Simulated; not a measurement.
# TaS2: equation of state with LDA

The system is TaS2.

```
Ta S
1.0
     1.66000    0.95840    6.09667
    -1.66000    0.95840    6.09667
     0.00000   -1.91680    6.09667
Ta S
1 2
Direct
  0.00000 0.00000 0.00000
  0.75000 0.75000 0.75000
  0.25000 0.25000 0.25000
```

Measurements of this composition are mostly on another form, of space group No. 194.

| Property | Result |
| --- | --- |
| Program | unnamed code |
| Task | equation of state |
| Functional | LDA |
| Potentials or basis | all-electron LAPW, scalar-relativistic |
| Basis error allowed | 0.002 eV/atom |
| k mesh | 9 × 9 × 9 |
| Occupations | fermi-dirac, width 0.05 eV |
| Spin | no spin polarisation |

| Quantity | Value |
| --- | --- |
| Equilibrium volume | 19.19 Å³/atom |
| Bulk modulus at fixed shape and positions | 140 GPa |
| Pressure derivative of the bulk modulus | 4.3 |

Energy against volume, from the lowest point:
```tsv
volume (Å³/atom)	energy (meV/atom)
18.235	21.82
18.623	6.90
19.011	0.00
19.399	0.27
19.787	6.99
20.175	19.52
20.563	37.29
```

All runs of the series together: 7.5 min on 2 threads of Intel(R) Xeon(R) Processor @ 2.50GHz (Skylake/Cascade Lake) (shared host).

Caveat: the cell was scaled at fixed shape and fractional positions, which overstates the stiffness of a crystal with free parameters, most of all of layers and chains. Spin-orbit coupling is left out, which matters for the levels of Ta.
